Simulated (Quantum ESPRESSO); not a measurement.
LiBr:

```xyz
2
Lattice="0.0000 2.7506 2.7506 2.7506 0.0000 2.7506 2.7506 2.7506 0.0000" Properties=species:S:1:pos:R:3 pbc="T T T"
Br    2.7506    2.7506    2.7506
Li    0.0000    0.0000    0.0000
```

Below is the output of Quantum ESPRESSO 7.5 for this cell. Logs are shortened: lines on timing, memory, paths and dates and some standing lists are left out, and cuts for length are marked.

```text
This program is part of the open-source Quantum ESPRESSO suite
     for quantum simulation of materials; please cite
[... 6 lines left out ...]
     using ibrav=0 with symmetry is DISCOURAGED, use correct ibrav instead

     K-points division:     npool     =       4
     Subspace diagonalization in iterative solution of the eigenvalue problem:
     a serial algorithm will be used

     G-vector sticks info
     --------------------
     sticks:   dense  smooth     PW     G-vecs:    dense   smooth      PW
     Sum        1039    1039    313                22219    22219    3647

     Using Slab Decomposition

     bravais-lattice index     =            0
     lattice parameter (alat)  =       7.3510  a.u.
     unit-cell volume          =     280.8876 (a.u.)^3
     number of atoms/cell      =            2
     number of atomic types    =            2
     number of electrons       =        10.00
     number of Kohn-Sham states=           10
     kinetic-energy cutoff     =      70.0000  Ry
     charge density cutoff     =     280.0000  Ry
     scf convergence threshold =      4.0E-10
     mixing beta               =       0.5000
     number of iterations used =            8  plain     mixing
     Exchange-correlation= PBE
                           (   1   4   3   4   0   0   0)

     celldm(1)=   7.351047  celldm(2)=   0.000000  celldm(3)=   0.000000
     celldm(4)=   0.000000  celldm(5)=   0.000000  celldm(6)=   0.000000

     crystal axes: (cart. coord. in units of alat)
               a(1) = (   0.000000   0.707107   0.707107 )
               a(2) = (   0.707107   0.000000   0.707107 )
               a(3) = (   0.707107   0.707107   0.000000 )

     reciprocal axes: (cart. coord. in units 2 pi/alat)
               b(1) = ( -0.707107  0.707107  0.707107 )
               b(2) = (  0.707107 -0.707107  0.707107 )
               b(3) = (  0.707107  0.707107 -0.707107 )

     PseudoPot. # 1 for Br read from file:
     Br_ONCV_PBE-1.2.upf
     Pseudo is Norm-conserving, Zval =  7.0
     Generated using ONCVPSP code by D. R. Hamann
     Using radial grid of  602 points,  6 beta functions with:
                l(1) =   0
                l(2) =   0
[... 33 lines left out ...]
        k(    5) = (   0.2357023   0.0000000  -0.0000000), wk =   0.0555556
        k(    6) = (   0.3535534   0.1178511  -0.1178511), wk =   0.2222222
[... 8 lines left out ...]
        k(   15) = (  -0.1178511  -0.3535534   0.5892557), wk =   0.2222222
        k(   16) = (  -0.7071068   0.2357023   0.0000000), wk =   0.1111111

     Dense  grid:    22219 G-vectors     FFT dimensions: (  40,  40,  40)

     Initial potential from superposition of free atoms

     starting charge       9.8774, renormalised to      10.0000
     Starting wfcs are random

     Self-consistent Calculation

     iteration #  1     ecut=    70.00 Ry     beta= 0.50
     Davidson diagonalization with overlap
     ethr =  1.00E-02,  avg # of iterations =  9.8

     Threshold (ethr) on eigenvalues was too large:
     Diagonalizing with lowered threshold

     Davidson diagonalization with overlap
     ethr =  7.74E-05,  avg # of iterations =  7.4

     total energy              =     -41.44466346 Ry
     estimated scf accuracy    <       0.00734480 Ry
[... 50 lines left out ...]
     iteration #  9     ecut=    70.00 Ry     beta= 0.50
     Davidson diagonalization with overlap
     ethr =  7.72E-12,  avg # of iterations =  3.0

     End of self-consistent calculation

          k = 0.0000 0.0000 0.0000 (  2733 PWs)   bands (ev):

   -42.3676 -11.4445   1.9898   1.9898   1.9898   6.8967  12.5011  12.5011
    12.5012  14.2606

          k = 0.1179 0.1179-0.1179 (  2770 PWs)   bands (ev):
[... 31 lines left out ...]
   -42.3666 -10.9740  -0.4745   0.9126   1.7081   8.5899  10.4575  10.5609
    12.3804  15.3288

          k = 0.0000-0.2357 0.2357 (  2790 PWs)   bands (ev):

   -42.3670 -11.1819   0.3803   1.2676   1.9394   8.5226  10.9753  11.0200
    11.4508  13.5296

          k = 0.4714 0.0000-0.0000 (  2798 PWs)   bands (ev):
[... 11 lines left out ...]
   -42.3663 -10.8374  -0.2061  -0.1101   1.3192   8.7562  11.3264  11.5687
    12.0273  14.4328

          k =-0.7071 0.0000 0.0000 (  2778 PWs)   bands (ev):

   -42.3662 -10.7847  -0.8874   0.8545   0.8545   8.2255   9.1046  13.6103
    14.4396  14.4396

          k =-0.2357-0.4714 0.7071 (  2781 PWs)   bands (ev):
[... 6 lines left out ...]
   -42.3663 -10.8374  -0.4169   0.2290   1.1589   9.6597   9.8757  11.6878
    12.0836  15.2336

          k =-0.7071 0.2357 0.0000 (  2770 PWs)   bands (ev):

   -42.3662 -10.7883  -0.5398   0.3067   0.8521   9.1356  10.3065  11.7777
    12.5340  15.1075

     the Fermi energy is     5.4370 ev

!    total energy              =     -41.44574398 Ry
     estimated scf accuracy    <          3.1E-11 Ry
     smearing contrib. (-TS)   =      -0.00000000 Ry
     internal energy E=F+TS    =     -41.44574398 Ry

     The total energy is F=E-TS. E is the sum of the following terms:
     one-electron contribution =      -9.34917517 Ry
     hartree contribution      =       6.43347787 Ry
     xc contribution           =      -8.54810453 Ry
     ewald contribution        =     -29.98194216 Ry

     convergence has been achieved in   9 iterations

     Forces acting on atoms (cartesian axes, Ry/au):

     atom    1 type  1   force =     0.00000000    0.00000000   -0.00000000
     atom    2 type  2   force =    -0.00000000   -0.00000000    0.00000000

     Total force =     0.000000     Total SCF correction =     0.000000

     Computing stress (Cartesian axis) and pressure

          total   stress  (Ry/bohr**3)                   (kbar)     P=        1.46
   0.00000993   0.00000000   0.00000000            1.46        0.00        0.00
   0.00000000   0.00000993   0.00000000            0.00        1.46        0.00
   0.00000000   0.00000000   0.00000993            0.00        0.00        1.46

=------------------------------------------------------------------------------=
   JOB DONE.
=------------------------------------------------------------------------------=
```

**Question.** What input gives this log?

**Answer.** Single point with PBE, no spin polarisation. The files as run (others can give the same):

pw.in
```
&CONTROL
  calculation = 'scf'
  prefix = 'pwscf'
  outdir = './tmp'
  pseudo_dir = './pseudo'
  tprnfor = .true.
  tstress = .true.
  disk_io = 'nowf'
/
&SYSTEM
  ibrav = 0
  nat = 2
  ntyp = 2
  ecutwfc = 70
  nbnd = 10
  occupations = 'smearing'
  smearing = 'fd'
  degauss = 0.00367493
/
&ELECTRONS
  conv_thr = 4d-10
  electron_maxstep = 120
  mixing_beta = 0.5
/
ATOMIC_SPECIES
Br    79.9040 Br_ONCV_PBE-1.2.upf
Li     6.9400 Li_ONCV_PBE-1.2.upf
CELL_PARAMETERS angstrom
   0.0000000000    2.7506500000    2.7506500000
   2.7506500000    0.0000000000    2.7506500000
   2.7506500000    2.7506500000    0.0000000000
ATOMIC_POSITIONS crystal
Br     0.5000000000    0.5000000000    0.5000000000
Li     0.0000000000    0.0000000000    0.0000000000
K_POINTS automatic
6 6 6 0 0 0
```

Potentials or basis: SG15 PBE 1.2.
Run with:
```sh
$ OMP_NUM_THREADS=1 mpirun -n 4 pw.x -nk 4 -in pw.in > pw.out
```

A run of the PBE single point behind this (2 atoms in its input) took 3.2 s of wall time on 4 MPI ranks of Intel Xeon Platinum 8488C (Sapphire Rapids). The host was shared with other jobs, which can slow a run.
